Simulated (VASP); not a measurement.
Crystal: YNiC2.

```xyz
4
Lattice="3.6105 0.0000 0.0000 0.0000 2.2428 2.9912 0.0000 -2.2428 2.9912" Properties=species:S:1:pos:R:3 pbc="T T T"
Y     0.0000    0.0000    0.0188
Ni    1.8053    0.0000    3.6698
C     1.8053    0.6846    1.8140
C     1.8053   -0.6846    1.8140
```

The cell is a database's computed one.

- Program: VASP 6.6.1
- Task: relaxation of cell and atoms
- Functional: PBEsol
- Potentials or basis: VASP PAW PBE potentials, release 64 (Y_sv, Ni, C)
- Cutoff: 600 eV
- k mesh: 12 × 12 × 12
- Occupations: gaussian, width 0.1 eV
- Spin: no spin polarisation

At the start: pressure -3.5 GPa; volume 12.11 Å³/atom.

Problem. How do energy, volume and symmetry change on relaxing?

Solution. Over 9 steps the energy falls by 4.3 meV/atom and the volume is 11.80 Å³/atom (-2.5 %); space group Amm2 (No. 38, to 0.05 Å).

Step by step:
```
step  energy change (eV)  largest force (eV/Å)  pressure (GPa)  volume (Å³)
   1              0.0000                0.2122           -3.50        48.44
   2             -0.0081                0.2892            2.61        46.61
   3             -0.0148                0.0808           -0.02        47.33
   4             -0.0168                0.0678            0.23        47.21
   5             -0.0168                0.0939            0.25        47.19
   6             -0.0157                0.2785           -0.70        47.27
   7             -0.0170                0.0279           -0.01        47.21
   8             -0.0171                0.0066            0.00        47.21
   9             -0.0171                0.0032            0.00        47.21
```

Final structure:
```cif
data_structure
_symmetry_space_group_name_H-M 'P 1'
_symmetry_Int_Tables_number 1
_cell_length_a 3.5522
_cell_length_b 3.7169
_cell_length_c 3.7169
_cell_angle_alpha 74.169
_cell_angle_beta 90.000
_cell_angle_gamma 90.000
_cell_volume 47.21
loop_
_atom_site_label
_atom_site_type_symbol
_atom_site_fract_x
_atom_site_fract_y
_atom_site_fract_z
_atom_site_occupancy
Y1 Y 0.00000 0.00328 0.00328 1
Ni1 Ni 0.50000 0.61397 0.61397 1
C1 C 0.50000 0.45615 0.14960 1
C2 C 0.50000 0.14960 0.45615 1
```

Caveat: the PAW data sets were made with another functional, which shifts forces and pressure a little.

Time and hardware: the PBEsol cell relaxation behind this (4 atoms in its input) took 40 min (wall time) on one MPI rank of Intel Xeon Platinum 8559C (Emerald Rapids). Command: `mpirun -np 1 vasp_std > vasp.out`. The host was shared with other jobs, which can slow a run.
